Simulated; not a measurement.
The system is TiSe2.

```
CELL_PARAMETERS angstrom
3.53600 0.00000 0.00000
-1.76800 3.06227 0.00000
0.00000 0.00000 6.00400
ATOMIC_POSITIONS crystal
Se 0.66667 0.33333 0.74480
Se 0.33333 0.66667 0.25520
Ti 0.00000 0.00000 0.00000
```

Below is the output of the program for this cell. Logs are shortened: lines on timing, memory, paths and dates and some standing lists are left out, and cuts for length are marked.

```text
Warning: RAYON_NUM_THREADS=2 ignored (pool sized by the plan → 2); use --threads N
Engine: dft, x86_64-unknown-linux-gnu
Pseudopotentials: kind: paw
Pseudopotential: Se, paw, valence charge 16, recommended cutoff 420 eV (normal), Se.paw
Pseudopotential: Ti, paw, valence charge 12, recommended cutoff 420 eV (normal), Ti.paw
Functional definition: PBE
  parameter kappa = 0.804
  parameter beta = 0.06672455060314922
  exchange = pbe_x(kappa = kappa, mu = beta*pi^2/3)
  correlation = pbe_c(beta = beta)
Crystal: 3 atoms, lattice volume = 65.012 Å³
Basis set: ecut = 420 eV, 1287 PW (Γ), exchange–correlation on 48×48×90 points (8 copies of the dense FFT grid, shifted against one another)
Bands: 27, of which v1, the nominal top of the filled ones, is band 22 counted from 1 (21 counted from 0)
Symmetry: 12 space group operations
Space group: P-3m1 (ITA 164), of the structure as read, at distance tolerance 4.0e-5 Å
k-points: 50 of 405
Non-local potential: Se, projectors of the file, l = 0: 2, l = 1: 2, l = 2: 3, l = 3: 1
Non-local potential: Ti, projectors of the file, l = 0: 3, l = 1: 2, l = 2: 3, l = 3: 1
PAW form: soft (Blöchl's): semilocal exchange-correlation on the pseudo side does not see the compensation charge
PAW one-centre angular grid: Se, 590 points (default); XC on 64 Gauss nodes
PAW one-centre angular grid: Ti, 590 points (default); XC on 64 Gauss nodes
Initial density: superposition of atomic densities (neutral atoms: chi_scale 0, normalization atom), corrected by the library's trained network
Initial wavefunctions: pseudopotential atomic-orbital guess
Functional: x = pbe(κ = 0.804, μ = 0.2195149727645171), c = pbe(β = 0.06672455060314922)
SCF iter   1: F=—  HF=-13441.173394 eV  |F-HF|=—  |Δ(HF+E_count)|=         —  Δρ=2.24e-3  dr2=6.91e-3  ethr=1.77e-3  ⟨swp⟩=6.1  Hψ=5187  notcnv=0
preconditioner: auto → LDOS  [insulator: Δε(μ)=0.026 eV  Ē_g=7.184 eV  σ=0.013 eV  W_gap=0.78  n_scr=22 (ndim 8)  ℏωp=18.4 eV  f_vac=0.032  D(μ)=1.09/eV (n_scr^D=2)  ε∞_Penn≈7.6  β→1.0]
SCF iter   2: F=—  HF=-13441.175348 eV  |F-HF|=—  |Δ(HF+E_count)|=   1.95e-3  Δρ=3.24e-3  dr2=1.50e-2  ethr=1.57e-5  ⟨swp⟩=2.1  Hψ=2279  notcnv=0  defer=48
SCF iter   3: F=—  HF=-13441.173716 eV  |F-HF|=—  |Δ(HF+E_count)|=   1.63e-3  Δρ=4.03e-4  dr2=1.50e-4  ethr=1.57e-5  ⟨swp⟩=2.0  Hψ=1791  notcnv=0  defer=48
SCF iter   4: F=—  HF=-13441.173696 eV  |F-HF|=—  |Δ(HF+E_count)|=   1.99e-5  Δρ=6.58e-5  dr2=3.54e-6  ethr=3.42e-7  ⟨swp⟩=2.7  Hψ=2239  notcnv=0  defer=48
SCF iter   5: F=—  HF=-13441.173695 eV  |F-HF|=—  |Δ(HF+E_count)|=   5.88e-7  Δρ=2.19e-5  dr2=4.09e-7  ethr=8.04e-9  ⟨swp⟩=2.0  Hψ=2348  notcnv=0  defer=48
SCF iter   6: F=-13441.173695 eV  HF=-13441.173695 eV  |F-HF|=9.49e-9  |Δ(HF+E_count)|=   2.48e-8  Δρ=5.40e-6  dr2=1.94e-8  ethr=2.27e-10  ⟨swp⟩=10.8  Hψ=8624  notcnv=0
SCF 1 converged in 6 iterations: F = -13441.173695 eV  dr2 = 1.94e-8
  greatest PAW one-centre occupation: 1.000 electrons in one spin orbital (limit 2), on the Se atom at site 1 (counted from 0), in its partial waves of l = 2
SCF converged after 6 iterations
Free energy (F): -13441.173695 eV
Harris-Foulkes:  -13441.173695 eV  (|F-HF|=9.49e-9)
Internal energy: -13441.173598 eV  (E = F + TS)
E sigma→0 (E₀):  -13441.173647 eV
Entropy (-TS):   -0.000097 eV (-0.032 meV/atom)
Fermi energy:    9.693500 eV
--- Per-component energies (eV) ---
  E_band       = -922.435274
  E_kinetic    = 509.522631
  E_local      = -5777.844642  (includes V_loc(G=0)·N_el)
  E_nonlocal   = -1185.033336
  E_hartree    = 2790.822524
  E_xc         = -307.017110
  E_vxc        = -319.807971  (∫ρ·V_xc dr)
  E_paw        = -4868.975769  (= ΣΔE_a)
  E_vpaw       = 269.083541  (= ΣTr[D̂ρ^β])
  E_aug_tail   = -0.001079  (compensation charges beyond the density's cutoff)
  E_ewald      = -4602.646816
  E_smearing   = -0.000097  (= −TS)
  E_closure    = 0.000000  (closes the sum)
  Σ components = -13441.173695   (vs F -13441.173695, Δ=0.00e0)
--- Forces (eV/Å), atoms counted from 1 ---
  atom   1  Se    -0.00000000     0.00000000    -0.07333589
  atom   2  Se     0.00000000    -0.00000000     0.07333589
  atom   3  Ti     0.00000000     0.00000000     0.00000000
  max |Σ_I F_I| component: 1.39e-17 eV/Å
--- Stress (GPa, compression-positive) ---
        1.042369       0.000000      -0.000000
       -0.000000       1.042369      -0.000000
       -0.000000      -0.000000       2.218146
  P = ⅓ Tr σ = 1.4343 GPa (14.343 kbar)
--- Band table (eV; the first three rows and the last of 50) ---
  k-point 0: bands = ["-47.9246", "-37.6410", "-37.6410", "-37.6409", "-37.6409", "-37.6328", "-37.6328", "-37.6322", "-37.6322", "-37.6279", "-37.6275", "-24.1539", "-24.1440", "-24.1440", "-4.3036", "-2.8734", "4.3087", "7.3447", "7.3447", "9.8376", "10.1214", "10.1214", "10.1294", "10.1294", "10.3131", "12.9761", "12.9761"]
  k-point 1: bands = ["-47.9246", "-37.6412", "-37.6412", "-37.6407", "-37.6407", "-37.6327", "-37.6327", "-37.6322", "-37.6322", "-37.6279", "-37.6275", "-24.1539", "-24.1440", "-24.1440", "-4.2094", "-3.0314", "4.6800", "7.3633", "7.3633", "8.8390", "10.0474", "10.0474", "10.1200", "10.1200", "10.7028", "13.0891", "13.0891"]
  k-point 2: bands = ["-47.9246", "-37.6413", "-37.6413", "-37.6406", "-37.6406", "-37.6326", "-37.6326", "-37.6323", "-37.6323", "-37.6278", "-37.6276", "-24.1540", "-24.1440", "-24.1440", "-3.9774", "-3.3611", "5.5922", "7.3946", "7.3946", "7.4487", "9.9294", "9.9294", "10.1094", "10.1094", "10.8691", "13.2694", "13.2694"]
  k-point 49: bands = ["-47.9167", "-37.6407", "-37.6401", "-37.6401", "-37.6393", "-37.6327", "-37.6327", "-37.6325", "-37.6322", "-37.6267", "-37.6267", "-24.2056", "-24.2056", "-24.1310", "-2.5446", "-2.5446", "5.4082", "5.4082", "5.7753", "6.6367", "7.5362", "7.5362", "10.7733", "10.9510", "10.9510", "12.9760", "12.9760"]
```

What input gives this log?

Single point with PBE, no spin polarisation. The files as run (others can give the same):

input.yaml
```yaml
crystal:
  lattice:
    - [3.536, 0.0, 0.0]
    - [-1.768, 3.0622658278, 0.0]
    - [0.0, 0.0, 6.004]
  atoms:
    - { symbol: Se, position: [0.6666666667, 0.3333333333, 0.7448] }
    - { symbol: Se, position: [0.3333333333, 0.6666666667, 0.2552] }
    - { symbol: Ti, position: [0.0, 0.0, 0.0] }
hamiltonian:
  xc: pbe
  pseudopotentials: { kind: paw }
kpoints:
  mp_grid: { grid: [9, 9, 5] }
scf:
  occupations: { method: gaussian, width: 0.013 }
output:
  forces: true
  stress: true
  eigenvalues: true
  write_density: true
  write_potential: true
  elf: true
  volumetric_format: npy
```

Potentials or basis: built-in PAW.
Command:
```console
$ dft run input.yaml --threads 2 --pin off --max-ram 5632MiB --backend cpu --events-out ev --progress --plain --runs-dir out
```

Caveat: this functional lacks dispersion, which binds the layers, so the pressure and a relaxed spacing across them are unreliable.

The PBE single point behind this (3 atoms in its input) took 5.1 s (wall time) on 2 threads of Intel Xeon at 2.5 GHz (Skylake/Cascade Lake), with a peak memory of 0.42 GiB. The host was shared with other jobs. The program was a development build.
